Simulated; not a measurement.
# PIr2: squeezing one contact

The task here is to estimate one member of a computed series from the others.

Computed with an electronic-structure code (DFT PBE, with the methods named in each step, unless a step's input says otherwise).

1 further run of the same task is left out (it didn't finish).

## The system as given

The structure is cubic, space group Fm-3m (No. 225). Conventional cell: a = 5.557 Å, b = 5.557 Å, c = 5.557 Å, α = 90.00°, β = 90.00°, γ = 90.00°. P (site symmetry m-3m) is surrounded by 8 Ir at 2.41 Å. Ir (site symmetry -43m) is surrounded by 4 P at 2.41 Å.

Structure file:

```
P Ir
1.0
     0.00000    2.77874    2.77874
     2.77874    0.00000    2.77874
     2.77874    2.77874    0.00000
P Ir
1 2
Cartesian
  0.0000 0.0000 0.0000
  1.3894 1.3894 1.3894
  4.1681 4.1681 4.1681
```

Atoms are numbered in the order of the input: P1, Ir2, Ir3.

Set-up of the first run:

input.yaml

```yaml
crystal:
  lattice:
    - [0.0, 2.7787428134, 2.7787428134]
    - [2.7787428134, 0.0, 2.7787428134]
    - [2.7787428134, 2.7787428134, 0.0]
  atoms:
    - { symbol: P, position: [0.0, 0.0, 0.0] }
    - { symbol: Ir, position: [0.25, 0.25, 0.25] }
    - { symbol: Ir, position: [0.75, 0.75, 0.75] }
kpoints:
  mp_grid: { grid: [9, 9, 9] }
scf:
  occupations: { method: fermi_dirac, width: 0.05 }
hamiltonian:
  xc: pbe
  pseudopotentials: { kind: all_electron, lapw: { basis_error: 0.001 } }
output:
  forces: true
  stress: true
  eigenvalues: true
  populations: true
```

Launch:

```sh
> dft run input.yaml --threads 1 --pin off --max-ram 3072MiB --backend cpu --events-out ev --progress --plain --runs-dir out
```

Steps of the session up to this table: The bond as given, LAPW; Shortest bond scaled by 1, crystal datasets; Shortest bond scaled by 0.94, LAPW; Shortest bond scaled by 0.94, crystal datasets; Shortest bond scaled by 0.76, LAPW; Shortest bond scaled by 0.7, LAPW; Shortest bond scaled by 0.64, LAPW.

One table of the session follows, with a row left open; its other results are not shown here.

```
             method  length (Å)  force along the bond (eV/Å)  pressure (GPa)  largest force (eV/Å)
               LAPW       1.540                       57.474          125.56                59.048
               LAPW       1.685                       32.185           76.52                33.502
               LAPW       1.829                       17.683           44.49                18.665
               LAPW       2.262                        1.661            6.18                 1.806
               LAPW       2.406                        0.000            4.46                 0.000
                PAW       1.540                            ?               ?                     ?
                PAW       1.685                       32.243           76.67                33.554
                PAW       1.829                       17.700           44.53                18.679
                PAW       2.262                        1.659            6.12                 1.804
                PAW       2.406                        0.000            4.40                 0.000
PAW (cutoff 800 eV)       1.540                       57.783          126.21                59.346
   crystal datasets       2.262                        1.661            6.18                 1.806
   crystal datasets       2.406                        0.000            4.46                 0.000
```

Estimate the missing values for PAW, 1.540.

As computed: force along the bond (eV/Å): 57.795; pressure (GPa): 126.26; largest force (eV/Å): 59.359. In the column «force along the bond (eV/Å)» it is the highest.

To keep in mind: Rows by PAW come from runs of the same series that aren't printed here. Warnings in the runs' records: gradients without spin orbit, crystal datasets made.

Run times: 13 timed runs behind this (inputs of 3 atoms) took 2.6 s to 4.6 min of wall time each (median 9.6 s), on one thread of Intel Xeon Platinum 8581C (Emerald Rapids). The hosts were shared with other jobs. The program was a development build.
